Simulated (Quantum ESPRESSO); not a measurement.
# Sn2Pt (Fm-3m) in Quantum ESPRESSO: a series of runs

The runs below take Sn2Pt through band structure, with PBEsol.

Program: Quantum ESPRESSO 7.5. These are calculated values, not measurements. Logs are shortened: lines on timing, memory, paths and dates and some standing lists are left out, and cuts for length are marked.

**1. The structure**

Symmetry: Fm-3m, No. 225, cubic system. Conventional cell: a = 6.425 Å, b = 6.425 Å, c = 6.425 Å, α = 90.00°, β = 90.00°, γ = 90.00°. Pt (site symmetry m-3m) has 8 Sn at 2.78 Å as nearest neighbours. Sn (site symmetry -43m) is surrounded by 4 Pt at 2.78 Å.

**2. Band structure, PBEsol**

Input file pw.in:

```
&CONTROL
  calculation = 'scf'
  prefix = 'pwscf'
  outdir = './tmp'
  pseudo_dir = './pseudo'
  tprnfor = .true.
  tstress = .true.
  disk_io = 'low'
/
&SYSTEM
  ibrav = 0
  nat = 3
  ntyp = 2
  ecutwfc = 84
  nbnd = 32
  occupations = 'smearing'
  smearing = 'fd'
  degauss = 0.00367493
/
&ELECTRONS
  conv_thr = 6d-10
  electron_maxstep = 120
  mixing_beta = 0.5
/
ATOMIC_SPECIES
Pt   195.0840 Pt.upf
Sn   118.7100 Sn.upf
CELL_PARAMETERS angstrom
   0.0000000000    3.2125000000    3.2125000000
   3.2125000000    0.0000000000    3.2125000000
   3.2125000000    3.2125000000    0.0000000000
ATOMIC_POSITIONS crystal
Pt     0.0000000000    0.0000000000    0.0000000000
Sn     0.7500000000    0.7500000000    0.7500000000
Sn     0.2500000000    0.2500000000    0.2500000000
K_POINTS automatic
7 7 7 0 0 0
```

Input file bands.in:

```
&CONTROL
  calculation = 'bands'
  prefix = 'pwscf'
  outdir = './tmp'
  pseudo_dir = './pseudo'
  disk_io = 'low'
  verbosity = 'high'
/
&SYSTEM
  ibrav = 0
  nat = 3
  ntyp = 2
  ecutwfc = 84
  nbnd = 32
  occupations = 'smearing'
  smearing = 'fd'
  degauss = 0.00367493
/
&ELECTRONS
  conv_thr = 1d-08
  electron_maxstep = 120
  mixing_beta = 0.5
  diago_full_acc = .true.
  startingwfc = 'random'
/
ATOMIC_SPECIES
Pt   195.0840 Pt.upf
Sn   118.7100 Sn.upf
CELL_PARAMETERS angstrom
   0.0000000000    3.2125000000    3.2125000000
   3.2125000000    0.0000000000    3.2125000000
   3.2125000000    3.2125000000    0.0000000000
ATOMIC_POSITIONS crystal
Pt     0.0000000000    0.0000000000    0.0000000000
Sn     0.7500000000    0.7500000000    0.7500000000
Sn     0.2500000000    0.2500000000    0.2500000000
K_POINTS crystal
60
 0.0000000000  0.0000000000  0.0000000000 1
 0.0625000000  0.0000000000  0.0625000000 1
 0.1250000000  0.0000000000  0.1250000000 1
 0.1875000000  0.0000000000  0.1875000000 1
 0.2500000000  0.0000000000  0.2500000000 1
 0.3125000000  0.0000000000  0.3125000000 1
 0.3750000000  0.0000000000  0.3750000000 1
 0.4375000000  0.0000000000  0.4375000000 1
 0.5000000000  0.0000000000  0.5000000000 1
 0.5000000000  0.0625000000  0.5625000000 1
 0.5000000000  0.1250000000  0.6250000000 1
 0.5000000000  0.1875000000  0.6875000000 1
 0.5000000000  0.2500000000  0.7500000000 1
 0.4375000000  0.3125000000  0.7500000000 1
 0.3750000000  0.3750000000  0.7500000000 1
 0.3375000000  0.3375000000  0.6750000000 1
 0.3000000000  0.3000000000  0.6000000000 1
 0.2625000000  0.2625000000  0.5250000000 1
 0.2250000000  0.2250000000  0.4500000000 1
 0.1875000000  0.1875000000  0.3750000000 1
 0.1500000000  0.1500000000  0.3000000000 1
 0.1125000000  0.1125000000  0.2250000000 1
 0.0750000000  0.0750000000  0.1500000000 1
 0.0375000000  0.0375000000  0.0750000000 1
 0.0000000000  0.0000000000  0.0000000000 1
 0.0625000000  0.0625000000  0.0625000000 1
 0.1250000000  0.1250000000  0.1250000000 1
 0.1875000000  0.1875000000  0.1875000000 1
 0.2500000000  0.2500000000  0.2500000000 1
 0.3125000000  0.3125000000  0.3125000000 1
 0.3750000000  0.3750000000  0.3750000000 1
 0.4375000000  0.4375000000  0.4375000000 1
 0.5000000000  0.5000000000  0.5000000000 1
 0.5250000000  0.4500000000  0.5250000000 1
 0.5500000000  0.4000000000  0.5500000000 1
 0.5750000000  0.3500000000  0.5750000000 1
 0.6000000000  0.3000000000  0.6000000000 1
 0.6250000000  0.2500000000  0.6250000000 1
 0.5833333333  0.2500000000  0.6666666667 1
 0.5416666667  0.2500000000  0.7083333333 1
 0.5000000000  0.2500000000  0.7500000000 1
 0.5000000000  0.2857142857  0.7142857143 1
 0.5000000000  0.3214285714  0.6785714286 1
 0.5000000000  0.3571428571  0.6428571429 1
 0.5000000000  0.3928571429  0.6071428571 1
 0.5000000000  0.4285714286  0.5714285714 1
 0.5000000000  0.4642857143  0.5357142857 1
 0.5000000000  0.5000000000  0.5000000000 1
 0.4821428571  0.4821428571  0.5357142857 1
 0.4642857143  0.4642857143  0.5714285714 1
 0.4464285714  0.4464285714  0.6071428571 1
 0.4285714286  0.4285714286  0.6428571429 1
 0.4107142857  0.4107142857  0.6785714286 1
 0.3928571429  0.3928571429  0.7142857143 1
 0.3750000000  0.3750000000  0.7500000000 1
 0.6250000000  0.2500000000  0.6250000000 1
 0.5937500000  0.1875000000  0.5937500000 1
 0.5625000000  0.1250000000  0.5625000000 1
 0.5312500000  0.0625000000  0.5312500000 1
 0.5000000000  0.0000000000  0.5000000000 1
```

Potentials or basis: PseudoDojo 0.4.1 SR PBEsol standard.

On the command line:

```bash
> OMP_NUM_THREADS=1 mpirun -n 2 pw.x -nk 2 -in pw.in > pw.out
> OMP_NUM_THREADS=1 mpirun -n 2 pw.x -nk 2 -in bands.in > bands.out
```

pw.out:

```text
This program is part of the open-source Quantum ESPRESSO suite
     for quantum simulation of materials; please cite
[... 6 lines left out ...]
     using ibrav=0 with symmetry is DISCOURAGED, use correct ibrav instead

     K-points division:     npool     =       2
     Subspace diagonalization in iterative solution of the eigenvalue problem:
     a serial algorithm will be used

     G-vector sticks info
     --------------------
     sticks:   dense  smooth     PW     G-vecs:    dense   smooth      PW
     Sum        1711    1711    499                46367    46367    7119

     Using Slab Decomposition

     bravais-lattice index     =            0
     lattice parameter (alat)  =       8.5853  a.u.
     unit-cell volume          =     447.4618 (a.u.)^3
     number of atoms/cell      =            3
     number of atomic types    =            2
     number of electrons       =        46.00
     number of Kohn-Sham states=           32
     kinetic-energy cutoff     =      84.0000  Ry
     charge density cutoff     =     336.0000  Ry
     scf convergence threshold =      6.0E-10
     mixing beta               =       0.5000
     number of iterations used =            8  plain     mixing
     Exchange-correlation= PBESOL
                           (   1   4  10   8   0   0   0)

     celldm(1)=   8.585330  celldm(2)=   0.000000  celldm(3)=   0.000000
     celldm(4)=   0.000000  celldm(5)=   0.000000  celldm(6)=   0.000000

     crystal axes: (cart. coord. in units of alat)
               a(1) = (   0.000000   0.707107   0.707107 )
               a(2) = (   0.707107   0.000000   0.707107 )
               a(3) = (   0.707107   0.707107   0.000000 )

     reciprocal axes: (cart. coord. in units 2 pi/alat)
               b(1) = ( -0.707107  0.707107  0.707107 )
               b(2) = (  0.707107 -0.707107  0.707107 )
               b(3) = (  0.707107  0.707107 -0.707107 )

     PseudoPot. # 1 for Pt read from file:
     Pt.upf
     Pseudo is Norm-conserving + core correction, Zval = 18.0
     Generated using ONCVPSP code by D. R. Hamann
     Using radial grid of 1358 points,  8 beta functions with:
                l(1) =   0
                l(2) =   0
                l(3) =   1
                l(4) =   1
                l(5) =   2
                l(6) =   2
                l(7) =   3
                l(8) =   3

     PseudoPot. # 2 for Sn read from file:
     Sn.upf
     Pseudo is Norm-conserving + core correction, Zval = 14.0
     Generated using ONCVPSP code by D. R. Hamann
     Using radial grid of 1628 points,  6 beta functions with:
                l(1) =   0
                l(2) =   0
                l(3) =   1
                l(4) =   1
                l(5) =   2
                l(6) =   2

     atomic species   valence    mass     pseudopotential
     Pt               18.00   195.08400     Pt( 1.00)
     Sn               14.00   118.71000     Sn( 1.00)

     48 Sym. Ops., with inversion, found

   Cartesian axes

     site n.     atom                  positions (alat units)
         1        Pt     tau(   1) = (   0.0000000   0.0000000   0.0000000  )
         2        Sn     tau(   2) = (   1.0606602   1.0606602   1.0606602  )
         3        Sn     tau(   3) = (   0.3535534   0.3535534   0.3535534  )

     number of k points=    20  Fermi-Dirac smearing, width (Ry)=  0.0037
                       cart. coord. in units 2pi/alat
        k(    1) = (   0.0000000   0.0000000   0.0000000), wk =   0.0058309
        k(    2) = (   0.1010153   0.1010153  -0.1010153), wk =   0.0466472
        k(    3) = (   0.2020305   0.2020305  -0.2020305), wk =   0.0466472
        k(    4) = (   0.3030458   0.3030458  -0.3030458), wk =   0.0466472
        k(    5) = (   0.2020305  -0.0000000   0.0000000), wk =   0.0349854
        k(    6) = (   0.3030458   0.1010153  -0.1010153), wk =   0.1399417
[... 12 lines left out ...]
        k(   19) = (  -0.1010153  -0.5050763   0.7071068), wk =   0.1399417
        k(   20) = (   0.0000000  -0.4040610   0.6060915), wk =   0.1399417

     Dense  grid:    46367 G-vectors     FFT dimensions: (  54,  54,  54)

     Initial potential from superposition of free atoms

     starting charge      45.9971, renormalised to      46.0000
     Starting wfcs are   28 randomized atomic wfcs +    4 random wfcs

     Self-consistent Calculation

     iteration #  1     ecut=    84.00 Ry     beta= 0.50
     Davidson diagonalization with overlap
     ethr =  1.00E-02,  avg # of iterations =  4.2

     Threshold (ethr) on eigenvalues was too large:
     Diagonalizing with lowered threshold

     Davidson diagonalization with overlap
     ethr =  2.52E-04,  avg # of iterations =  3.4

     total energy              =    -575.70286627 Ry
     estimated scf accuracy    <       0.12037182 Ry

     iteration #  2     ecut=    84.00 Ry     beta= 0.50
     Davidson diagonalization with overlap
     ethr =  2.62E-04,  avg # of iterations =  2.0
[... 50 lines left out ...]
     total energy              =    -575.73474174 Ry
     estimated scf accuracy    <          1.2E-09 Ry

     iteration # 10     ecut=    84.00 Ry     beta= 0.50
     Davidson diagonalization with overlap
     ethr =  2.61E-12,  avg # of iterations =  2.0

     End of self-consistent calculation

          k = 0.0000 0.0000 0.0000 (  5817 PWs)   bands (ev):

   -84.3490 -38.4755 -38.4755 -38.4755  -7.1290  -7.1290  -7.0256  -7.0256
    -7.0256  -6.8810  -6.8810  -6.8810  -6.7632  -6.7632   2.9066   9.4414
     9.4414   9.4414  11.1369  11.1369  11.8407  17.1954  17.1954  17.1954
    17.5037  17.5037  17.5037  18.7482  18.7482  18.7482  19.1631  22.4096

          k = 0.1010 0.1010-0.1010 (  5847 PWs)   bands (ev):

   -84.3490 -38.4756 -38.4755 -38.4755  -7.1112  -7.1112  -7.0228  -7.0181
    -7.0181  -6.8877  -6.8877  -6.8856  -6.7820  -6.7820   3.1484   8.7782
     9.5450   9.5450  11.0852  11.0852  12.4922  14.8656  16.1758  16.1758
    17.6181  17.8616  17.8616  18.7706  19.3775  19.3775  21.6104  23.5500
[... 92 lines left out ...]
          k =-0.0000-0.6061 0.6061 (  5812 PWs)   bands (ev):

   -84.3490 -38.4761 -38.4757 -38.4757  -7.0947  -7.0472  -7.0141  -6.9517
    -6.9486  -6.9473  -6.9461  -6.8983  -6.8774  -6.7867   6.1877   7.0280
     8.0085  10.4261  10.7867  10.9046  10.9351  11.7803  11.9080  14.6437
    17.3168  20.7508  20.8098  22.4251  23.0018  24.4455  24.9687  25.8443

          k = 0.4041 0.2020 0.0000 (  5822 PWs)   bands (ev):

   -84.3490 -38.4759 -38.4757 -38.4756  -7.0898  -7.0282  -6.9808  -6.9759
    -6.9655  -6.9376  -6.9288  -6.9189  -6.8874  -6.7991   4.4721   7.4232
     9.6633  10.0868  10.4320  11.1779  11.5072  12.4405  13.8238  15.2300
    17.5081  18.2298  18.8513  20.3143  21.8075  23.4801  24.1330  24.9704

          k =-0.2020-0.4041 0.6061 (  5794 PWs)   bands (ev):

   -84.3490 -38.4760 -38.4758 -38.4756  -7.0511  -7.0088  -6.9939  -6.9721
    -6.9608  -6.9380  -6.9350  -6.9069  -6.9044  -6.8430   5.4725   6.7009
     9.5546   9.7599  10.3454  10.9157  11.2698  12.0113  13.1748  16.0319
    16.9818  19.1656  19.5525  20.4941  21.7185  23.5391  25.2716  25.8724
[... 8 lines left out ...]
          k = 0.0000-0.4041 0.6061 (  5833 PWs)   bands (ev):

   -84.3490 -38.4760 -38.4759 -38.4756  -7.0469  -7.0367  -7.0128  -6.9857
    -6.9512  -6.9446  -6.9224  -6.9022  -6.8652  -6.8460   6.4058   6.4988
     8.6349   9.5007  10.7037  10.9001  11.1877  11.4872  12.6311  16.0912
    17.6737  19.0164  20.3463  20.7084  22.4548  24.4473  25.1299  25.7607

     the Fermi energy is    14.8310 ev

!    total energy              =    -575.73474174 Ry
     estimated scf accuracy    <          4.9E-11 Ry
     smearing contrib. (-TS)   =      -0.00067953 Ry
     internal energy E=F+TS    =    -575.73406221 Ry

     The total energy is F=E-TS. E is the sum of the following terms:
     one-electron contribution =    -195.90891702 Ry
     hartree contribution      =     127.06595450 Ry
     xc contribution           =    -134.75490692 Ry
     ewald contribution        =    -372.13619277 Ry

     convergence has been achieved in  10 iterations

     Forces acting on atoms (cartesian axes, Ry/au):

     atom    1 type  1   force =    -0.00000000    0.00000000    0.00000000
     atom    2 type  2   force =     0.00000000    0.00000000   -0.00000000
     atom    3 type  2   force =    -0.00000000   -0.00000000    0.00000000

     Total force =     0.000000     Total SCF correction =     0.000000

     Computing stress (Cartesian axis) and pressure

          total   stress  (Ry/bohr**3)                   (kbar)     P=       20.02
   0.00013612  -0.00000000  -0.00000000           20.02       -0.00       -0.00
  -0.00000000   0.00013612  -0.00000000           -0.00       20.02       -0.00
  -0.00000000  -0.00000000   0.00013612           -0.00       -0.00       20.02

=------------------------------------------------------------------------------=
   JOB DONE.
=------------------------------------------------------------------------------=
```

Wall time 3 min (2 MPI ranks of Arm Neoverse V1, shared host); peak memory 0.3 GiB.

What came out:

| Property | Result |
| --- | --- |
| Free energy | -7833.2702 eV |
| Pressure | 2.0 GPa |
| Band gap on the k mesh | none (metal or under the smearing width) |

Levels at the corners of the path, in eV from the Fermi level:
```
point  band 20  band 21  band 22  band 23  band 24  band 25  band 26  band 27
    Γ    -3.69    -2.99     2.36     2.36     2.36     2.67     2.67     2.67
    X    -3.60    -3.57    -3.48    -3.48    -0.61     2.00     7.07     7.07
    W    -3.77    -3.77    -3.57    -2.29     2.12     2.12     4.26     4.96
    K    -4.10    -3.69    -3.04    -2.34     0.26     3.53     4.66     4.96
    Γ    -3.69    -2.99     2.36     2.36     2.36     2.67     2.67     2.67
    L    -3.65    -3.65    -0.75    -0.75     0.64     0.92     2.72     2.72
    U    -4.10    -3.69    -3.04    -2.34     0.26     3.53     4.66     4.96
    W    -3.77    -3.77    -3.57    -2.29     2.12     2.12     4.26     4.96
    L    -3.65    -3.65    -0.75    -0.75     0.64     0.92     2.72     2.72
    K    -4.10    -3.69    -3.04    -2.34     0.26     3.53     4.66     4.96
    U    -4.10    -3.69    -3.04    -2.34     0.26     3.53     4.66     4.96
    X    -3.60    -3.57    -3.48    -3.48    -0.61     2.00     7.07     7.07
```

Caveat: some levels on the path didn't converge; spin-orbit coupling is left out, which moves the levels of the heavy elements.

**3. Band structure, PBEsol, spin-orbit coupling, no magnetisation**

pw.in, as its differences from that of step 2:

```diff
@@ -14,3 +14,3 @@
   ecutwfc = 84
-  nbnd = 32
+  nbnd = 64
   occupations = 'smearing'
@@ -18,2 +18,4 @@
   degauss = 0.00367493
+  noncolin = .true.
+  lspinorb = .true.
 /
```

bands.in, as its differences from that of step 2:

```diff
@@ -13,3 +13,3 @@
   ecutwfc = 84
-  nbnd = 32
+  nbnd = 64
   occupations = 'smearing'
@@ -17,2 +17,4 @@
   degauss = 0.00367493
+  noncolin = .true.
+  lspinorb = .true.
 /
```

Potentials or basis: PseudoDojo 0.4 FR PBEsol standard.

On the command line:

```bash
> OMP_NUM_THREADS=1 mpirun -n 2 pw.x -nk 2 -in pw.in > pw.out
> OMP_NUM_THREADS=1 mpirun -n 2 pw.x -nk 2 -in bands.in > bands.out
```

It took 14 min on 2 MPI ranks of Arm Neoverse V1, shared host; peak memory 0.92 GiB.

It converged, with:

| Quantity | Value |
| --- | --- |
| Free energy | -7837.2335 eV |
| Pressure | 1.9 GPa |
| Band gap on the k mesh | none (metal or under the smearing width) |

Levels at the corners of the path, in eV from the Fermi level:
```csv
point,band 44,band 45,band 46,band 47,band 48,band 49
Γ,1.70,2.46,2.46,2.46,2.46,2.47
X,-3.26,-3.26,-3.26,-0.45,-0.45,2.10
W,-3.16,-2.13,-2.13,2.15,2.15,2.23
K,-2.77,-2.24,-2.24,0.38,0.38,3.60
Γ,1.70,2.46,2.46,2.46,2.46,2.47
L,-1.07,-0.35,-0.35,0.73,0.73,1.03
U,-2.77,-2.24,-2.24,0.38,0.38,3.60
W,-3.16,-2.13,-2.13,2.15,2.15,2.23
L,-1.07,-0.35,-0.35,0.73,0.73,1.03
K,-2.77,-2.24,-2.24,0.38,0.38,3.60
U,-2.77,-2.24,-2.24,0.38,0.38,3.60
X,-3.26,-3.26,-3.26,-0.45,-0.45,2.10
```
